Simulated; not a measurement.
**Calculated with an electronic-structure code: BaTiO$_{3}$, settings compared**

The command:

```bash
dft run input.yaml --threads 1 --pin off --max-ram 2560MiB --backend cpu --events-out ev --progress --plain --runs-dir out
```

The input file (plane waves):

```yaml
crystal:
  lattice:
    - [3.97075596, 3.97075596, 0.0]
    - [3.97075596, -3.97075596, 0.0]
    - [0.0, 0.0, 3.98773137]
  atoms:
    - { symbol: Ba, position: [0.0, 0.0, 0.0] }
    - { symbol: Ba, position: [0.5, 0.5, 0.0] }
    - { symbol: Ti, position: [0.0, 0.5, 0.482] }
    - { symbol: Ti, position: [0.5, 0.0, 0.482] }
    - { symbol: O, position: [0.0, 0.5, 0.016] }
    - { symbol: O, position: [0.5, 0.0, 0.016] }
    - { symbol: O, position: [0.25, 0.25, 0.515] }
    - { symbol: O, position: [0.75, 0.75, 0.515] }
    - { symbol: O, position: [0.25, 0.75, 0.515] }
    - { symbol: O, position: [0.75, 0.25, 0.515] }
  symmetry: { tolerance: 0.0003 }
kpoints:
  mp_grid: { grid: [3, 3, 5], shift: [0, 0, 0] }
magnetization:
  spin_polarized: false
scf:
  occupations: { method: cold, width: 0.1275 }
hamiltonian:
  pseudopotentials: { kind: paw }
  xc: pbe
basis:
  ecutwfc: 420
output:
  forces: true
  stress: true
  eigenvalues: true
  write_density: true
  write_potential: true
  elf: true
  volumetric_format: npy
```

Origin of the cell: a database entry, scaled a little.

Output of this run (shortened):

```
SCF iter   1: F=—  HF=-20319.066138 eV  Δρ=1.57e-3  dr2=1.81e-3
SCF iter   2: F=—  HF=-20319.065602 eV  S|Δr|=    0.00e0  Δρ=7.85e-4  dr2=3.76e-4  defer=1
SCF iter   3: F=—  HF=-20319.065913 eV  S|Δr|=    0.00e0  Δρ=1.45e-4  dr2=3.95e-5  defer=1
SCF iter   4: F=—  HF=-20319.065105 eV  S|Δr|=    0.00e0  Δρ=6.66e-5  dr2=8.42e-6  defer=1
SCF iter   5: F=—  HF=-20319.065104 eV  S|Δr|=    0.00e0  Δρ=2.04e-5  dr2=5.13e-7  defer=1
SCF iter   6: F=-20319.065104 eV  HF=-20319.065104 eV  S|Δr|=    0.00e0  Δρ=5.16e-6  dr2=1.96e-8
SCF 1 converged in 6 iterations: F = -20319.065104 eV  dr2 = 1.96e-8
SCF converged after 6 iterations
Stability not checked: this state was not tested for a lower state beside it, because cold or Methfessel-Paxton smearing, or corrected tetrahedra, fill the levels in a way that the test cannot read (fill_not_monotonic; […]
Free energy (F): -20319.065104 eV
Harris-Foulkes:  -20319.065104 eV  (|F-HF|=2.12e-9)
Internal energy: -20319.065104 eV  (E = F + TS)
E sigma→0 (E₀):  -20319.065104 eV
Fermi energy:    11.667879 eV
--- Per-component energies (eV) ---
  E_band       = -256.273091
  E_kinetic    = 1945.976278
  E_local      = -4153.098242  (includes V_loc(G=0)·N_el)
  E_nonlocal   = 407.615275
  E_hartree    = 1628.342056
  E_xc         = -984.560363
  E_vxc        = -1094.498244  (∫ρ·V_xc dr)
  E_paw        = -13489.932807  (= ΣΔE_a)
  E_vpaw       = -618.971843  (= ΣTr[D̂ρ^β])
  E_aug_tail   = 0.014920  (compensation charges beyond the density's cutoff)
  E_ewald      = -5673.422223
  E_smearing   = 0.000000  (= −TS)
  Σ components = -20319.065104   (vs F -20319.065104, Δ=0.00e0)
--- Forces (eV/Å), atoms counted from 1 ---
  atom   1  Ba    -0.000000    -0.000000    -0.085238
  atom   2  Ba    -0.000000    -0.000000    -0.085238
[… 3 lines left out …]
  atom   6  O      0.000000     0.000000     0.187608
  atom   7  O     -0.000000    -0.000000    -0.132608
  atom   8  O     -0.000000    -0.000000    -0.132608
  atom   9  O     -0.000000    -0.000000    -0.132608
  atom  10  O     -0.000000    -0.000000    -0.132608
  max |Σ_I F_I| component: 2.97e-5 eV/Å
--- Stress (GPa, compression-positive) ---
        6.146098      -0.000000       0.000000
       -0.000000       6.146098      -0.000000
        0.000000      -0.000000       7.788357
  P = ⅓ Tr σ = 6.6935 GPa (66.935 kbar)
```

The same input was run again with these changes:

1. `hamiltonian.hubbard` default → { sites: [{ species: Ti, l: d, u_eff: 8.0 }], double_counting: fll }
2. `basis.ecutrho_ratio` default → 8; `kpoints.mp_grid.shift` [0, 0, 0] → [0.5, 0.5, 0.5]; `scf.initial_density.chi_scale` default → 0.3
3. `scf.mixing.preconditioner` default → ldos
4. `hamiltonian.hubbard` default → { sites: [{ species: Ti, l: f, u_eff: 4.0 }] }; `scf.max_iter` default → 100

```tsv
run	end	SCF iterations	P (GPa)	max force component (eV/Å)	moment (μB)	ΔE(σ→0) (meV/atom)
base	converged	6	6.69	0.188	–	0
1	converged	9	9.89	0.811	–	–
2	converged	10	6.65	0.178	–	-1.73
3	converged	7	6.69	0.188	–	0.00
4	input refused	0	–	–	–	–
```

Energies are compared only where functional, datasets, charge and starting cell are the same.

The base run ran for 8.6 s on 1 thread of Arm Neoverse V2, on a shared host, peak memory 0.36 GiB, from the program's own first density.
